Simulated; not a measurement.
# TiO2 with Si replacing Ti: Gradients around a point defect

Defect: Si replacing Ti, neutral cell, 36 atoms; a supercell of TiO2 (rutile type, P4_2/mnm) built from a COD entry, with the ions relaxed around the defect (PBE).

Space group Pmmm (No. 47); a = 6.4969, b = 6.4969, c = 8.8770 Å.

| site | Wyckoff | site symmetry | x | y | z |
| --- | --- | --- | --- | --- | --- |
| Si | 1a | mmm | 0.0000 | 0.0000 | 0.0000 |
| Ti2 | 2q | mm2 | 0.0000 | 0.0000 | 0.3294 |
| Ti4 | 1f | mmm | 0.5000 | 0.5000 | 0.0000 |
| Ti5 | 2t | mm2 | 0.5000 | 0.5000 | 0.3328 |
| Ti7 | 2s | mm2 | 0.5000 | 0.0000 | 0.1641 |
| Ti8 | 1d | mmm | 0.5000 | 0.0000 | 0.5000 |
| Ti10 | 2r | mm2 | 0.0000 | 0.5000 | 0.1640 |
| Ti11 | 1g | mmm | 0.0000 | 0.5000 | 0.5000 |
| O13 | 2i | 2mm | 0.2955 | 0.0000 | 0.0000 |
| O14 | 4w | .m. | 0.3039 | 0.0000 | 0.3326 |
| O16 | 2k | 2mm | 0.8034 | 0.5000 | 0.0000 |
| O17 | 4x | .m. | 0.8058 | 0.5000 | 0.3312 |
| O19 | 4v | m.. | 0.5000 | 0.3045 | 0.1668 |
| O20 | 2p | m2m | 0.5000 | 0.3046 | 0.5000 |
| O22 | 4u | m.. | 0.0000 | 0.8140 | 0.1511 |
| O23 | 2n | m2m | 0.0000 | 0.8048 | 0.5000 |

One atom of each set is listed.

Level of theory: DFT, PBE, plane waves and PAW (field gradients read without the response of the frozen cores, which leaves them typically 4 to 6 % off), scalar-relativistic, 420 eV cutoff, Γ-centred 4×4×3 k-points, Fermi–Dirac smearing 0.01 eV.

Conventions: |V_zz| ≥ |V_yy| ≥ |V_xx|, η = (V_xx − V_yy)/V_zz, C_Q = eQV_zz/h.

Moments used: Q(17O) = -25.58 mb; Q(47Ti) = 302.0 mb. A dash for C_Q marks nuclei without such a moment.

(1) What gradients do the nuclei at and around the defect feel?

## Answers

(1) The run is not spin-polarised.

```
site  atoms alike  distance (Å)  to the next image (Å)  V_zz (10²¹ V/m²)     η  C_Q (MHz)
  Si            1          0.00                   6.50              3.10  0.08          –
 O22            4          1.81                   5.46              5.46  0.98      -3.37
 O13            2          1.92                   4.58              6.30  0.52      -3.90
 Ti2            2          2.92                   5.95              3.65  0.61       26.6
 O16            2          3.49                   3.49              2.55  0.94      -1.58
 O14            4          3.55                   5.40              2.50  0.97      -1.55
Ti10            2          3.56                   3.56              4.00  0.74       29.2
 Ti7            2          3.56                   3.56             -1.13  0.24      -8.25
 O19            4          4.08                   4.08             -2.52  0.98       1.56
 Ti8            1          5.50                   5.50             -2.05  0.08      -15.0
 O20            2          5.85                   5.85              2.36  0.91      -1.46
```

The nearest sites are listed, then the nearest (where missing) and the farthest of each element: 11 of 16 sites, with |V_zz| up to 3.12 on the others.

In the pure host the sites of O and Ti aren't cubic and carry a gradient already, which isn't given here, so their values aren't the defect's effect alone.

The impurity has 6 O at 1.81–1.92 Å.

The defect repeats with the cell of 36 atoms, so it feels its images. O16, Ti10, Ti7, O19, Ti8 and O20 lie about as near to a second image as to the first, so V_zz and η there (zeros too) aren't those beside a lone defect. The relaxation keeps the site symmetry mmm of the start, so the impurity can't leave its site; a start off the site could end lower. Where η is near 1 the sign of V_zz means little.

The relaxation (6 steps) took 81 s of wall time (4.8 min of CPU time) and 2.2 GiB at its peak, on 4 threads of AMD EPYC 9R14 (Zen 4) (x86_64; 16 cores open to the job, memory cap 8.0 GiB, no GPU), a shared host with a load of 0.2 a core.
